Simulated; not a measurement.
# Ba₂SrTi₃O₉, one structure, two calculations

Cell: a computed structure from the Materials Project (it need not be an observed phase).

Space group Cmm2 (No. 35); a = 5.6444, b = 16.9095, c = 4.0980 Å.

```
site  Wyckoff  site symmetry       x       y       z
  Ba       4e            m..  0.5000  0.8330  0.9950
  Sr       2a            mm2  0.0000  0.0000  0.0048
 Ti4       4e            m..  0.5000  0.3353  0.5137
 Ti6       2b            mm2  0.5000  0.0000  0.5143
  O7       4e            m..  0.5000  0.3374  0.9645
  O9       2b            mm2  0.5000  0.0000  0.9644
 O10       8f              1  0.2470  0.9183  0.4730
 O11       4c            ..2  0.7500  0.7500  0.4781
```

One atom of each set is listed; the run and its k-mesh use a cell of 15 atoms with edges of 8.91, 8.91, 4.10 Å.

First run. Computed with an electronic-structure code: DFT, PBE, plane waves and PAW, scalar-relativistic, 420 eV cutoff, Γ-centred 4×4×5 k-points, Fermi–Dirac smearing 0.02 eV.

```
site  V_zz (10²¹ V/m²)     η
  Ba              1.17  0.16
  Sr              1.02  0.73
 Ti4              1.34  0.27
 Ti6              1.47  0.65
  O7              1.59  0.23
  O9              1.35  0.47
 O10              2.45  0.12
 O11              2.83  0.33
```

Second run. The same atoms and settings, except that the functional is r2SCAN and the cutoff is 500 eV.

Task: What does the second run give?

Result: 

```csv
site,V_zz,η,change of V_zz
Ba,1.19,0.09,+0.02
Sr,1.06,0.75,+0.04
Ti4,1.37,0.28,+0.03
Ti6,1.52,0.66,+0.05
O7,1.97,0.22,+0.38
O9,1.71,0.45,+0.36
O10,2.77,0.13,+0.32
O11,3.18,0.32,+0.35
```

The largest change of V_zz is on O7, from 1.59 to 1.97. In per cent, |V_zz| changes by +2 on Ba, +4 on Sr, +3 on Ti, +12 to +27 on O (all sites that start above 0.5).

Without spin–orbit coupling (the program notes it for Ba and Sr) the gradients can shift by some per cent, and by up to a factor of two, as the program warns.
For the second run: At this cell the r2SCAN pressure is -5 GPa, so with r2SCAN the cell would shrink if it were relaxed. The entry's cell may itself be off. The largest force is 0.3 eV/Å, so the atoms aren't at the calculated equilibrium and relaxing them would move these values.

Cost: of two timed runs behind this (inputs of 15 atoms), the shorter took 42 s of wall time and the longer 90 s, on one thread of Arm Neoverse V2. Launch command: `dft run input.yaml --threads 1 --pin off --max-ram 2560MiB --backend cpu --events-out ev --progress --plain --runs-dir out`. The hosts were shared, so the times are rough. The program was a development build.
